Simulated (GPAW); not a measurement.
**SnS in GPAW: the effect of functional**

The system is SnS.

```
Sn S
1.0
     0.00000    3.26514    3.26514
     3.26514    0.00000    3.26514
     3.26514    3.26514    0.00000
Sn S
1 1
Direct
  0.00000 0.00000 0.00000
  0.25000 0.25000 0.25000
```

Measurements of this composition are mostly on another form, of space group No. 62.

Alike in all runs:

| Quantity | Value |
| --- | --- |
| Program | GPAW 26.7.0 |
| Task | dielectric tensor |
| Cutoff | 450 eV |
| Basis | pw |
| k mesh | 6 × 6 × 6 |
| Occupations | fermi-dirac, width 0.001 eV |
| Spin | no spin polarisation |

```csv
functional,potentials or basis,gap on the mesh (eV),dielectric constant (mean)
RPBE,the program's PAW data sets (release 1.2.1) made for this functional,0.43,8.38
LDA,the program's PAW data sets (release 1.2.1) made for this functional,0.19,10.19
AM05,PAW data sets generated in the run's folder for this functional,?,?
PBEsol,PAW data sets generated in the run's folder for this functional,0.23,9.79
```

Problem. What does the run with functional AM05 give?

Solution. gap on the mesh 0.33 eV; dielectric constant 9.04 mean.

Caveats: the gap is small at this level, which inflates the dielectric constant; the long-wavelength limit can be off by a per cent or two; spin-orbit coupling is left out, which moves the levels of the heavy elements.

A k mesh can miss the band edges.

Runs at the PBE level aren't shown here.

Timing: 4 timed runs behind this (inputs of 2 atoms) took 3.3 to 8.1 min of wall time each, on one thread of Arm Neoverse V2 or Intel Xeon at 2.5 GHz (Skylake/Cascade Lake). The hosts were shared with other jobs.
